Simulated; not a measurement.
Input of a run:

The input input.yaml:

```yaml
crystal:
  lattice:
    - [5.439, 0.0, 0.0]
    - [-2.7195, 4.7103121712, 0.0]
    - [0.0, 0.0, 3.016]
  atoms:
    - { symbol: Lu, position: [0.004969, -0.00224, -0.013231] }
    - { symbol: Ru, position: [0.007458, 0.501703, 0.512379] }
    - { symbol: Ru, position: [0.494756, 0.503418, 0.510628] }
    - { symbol: Ru, position: [0.506783, -0.001165, 0.502689] }
    - { symbol: B, position: [0.667951, 0.329049, 0.021889] }
    - { symbol: B, position: [0.341273, 0.672596, 0.009657] }
hamiltonian:
  xc: pbe
  pseudopotentials: { kind: paw }
kpoints:
  mp_grid: { grid: [6, 6, 9] }
scf:
  occupations: { method: fermi_dirac, width: 0.05 }
output:
  forces: true
  stress: true
  eigenvalues: true
  write_density: true
  write_potential: true
  elf: true
  volumetric_format: npy
```

Potentials or basis: built-in PAW.

The run is started by

```sh
$ dft run input.yaml --threads 2 --pin off --max-ram 5120MiB --backend cpu --events-out ev --progress --plain --runs-dir out
```

Q: Predict the band gap on the k mesh.

A: None (metal or under the smearing width).

Q: Estimate the largest force.

A: 1.568 eV/Å.

Stress tensor (GPa, compression positive):
```
 3.60 -0.30  0.05
-0.30  5.40 -0.07
 0.05 -0.07  1.92
```

The run has no spin-orbit coupling, so splittings on Lu are missing.

Run time: the PBE single point behind this (6 atoms in its input) took 51 s of wall time on 2 threads of Arm Neoverse V1, with a peak memory of 0.66 GiB. The host was shared with other jobs. The program was a development build.
